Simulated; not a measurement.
**Structures of MgSb$_{2}$: which is lowest?**

Plane-wave DFT with scalar-relativistic PAW potentials, cutoff 420 eV, Γ-centred meshes chosen by cell and gap, Gaussian smearing with energies taken to zero width. Every cell was relaxed (cell and atoms) in a run of its own, within the symmetry of its start. Functional: PBEsol.

Relaxed structures (starts from databases or built by putting these elements on another compound's sites):
A. Pnnm, 6 atoms in the computed cell, a = 6.498 Å, b = 7.612 Å, c = 3.191 Å; sites (symmetry × multiplicity) Mg ..2/m × 2, Sb ..m × 4; start: built
B. C2/m, 6 atoms in the computed cell, a = 8.999 Å, b = 4.701 Å, c = 4.182 Å, β = 111.0°; sites (symmetry × multiplicity) Mg 2/m × 2, Sb m × 4; start: built

Q: Rank them by energy. Could pressure change the order?

A:
```csv
structure,group,E − E(lowest) (meV/atom),V (Å³/atom),gap on mesh (eV)
A,Pnnm,0.0,26.31,0.00
B,C2/m,66,27.53,0.00
```

A is lowest, 66 meV/atom under B. The lowest is also the densest of these, so pressure wouldn't bring one of the others in at first order. Other structures may lie lower than all of these, and vibrations aren't counted.

Spin-orbit coupling is left out, which matters for the bands of heavy elements.

Time and hardware: of two timed runs behind this (PBEsol cell relaxation; inputs of 6 atoms), the shorter took 5.3 min of wall time and the longer 12 min, on one thread of Arm Neoverse V1 or Arm Neoverse V2. The hosts were shared with other jobs. The program was a development build.
